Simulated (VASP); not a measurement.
The system is TiSi.

```xyz
2
Lattice="3.7989 0.0000 0.0000 0.0000 1.8067 2.1395 0.0000 -1.8067 2.1395" Properties=species:S:1:pos:R:3 pbc="T T T"
Ti    0.0000    0.0000    0.1919
Si    1.8995    0.0000    2.3819
```

The cell comes from a database or a generator and needn't be the stable form of this composition.

Base run:

```yaml
Program: VASP 6.6.1
Functional: PBEsol
Potentials_or_basis: VASP PAW PBE potentials, release 64 (Ti_sv, Si)
Cutoff: 520 eV
k_mesh: 7 × 10 × 10
Occupations: fermi-dirac, width 0.05 eV
Spin: no spin polarisation
```

Its results: band gap on the k mesh none (metal or under the smearing width); pressure -4.4 GPa; largest force 0.042 eV/Å.

The run is repeated on the same cell with these changes: hubbard terms from none to Ti d U = 2 eV. What comes out?

Band gap on the k mesh none (metal or under the smearing width); pressure -1.1 GPa; largest force 0.050 eV/Å.

Caveats: the PAW data sets were made with another functional, which shifts forces and pressure a little; U without spin polarisation on a metal has little footing (some runs); the U is typed as a test and isn't derived for this compound (some runs).

Wall time of the runs with 2 atoms in the input: PBEsol single point, 68 s; PBEsol+U single point, 90 s. They ran on one MPI rank of Intel Xeon Platinum 8488C (Sapphire Rapids). Launch command: `mpirun -np 1 vasp_std > vasp.out`. This isn't a like-for-like benchmark. The hosts were shared with other jobs, which can slow a run.
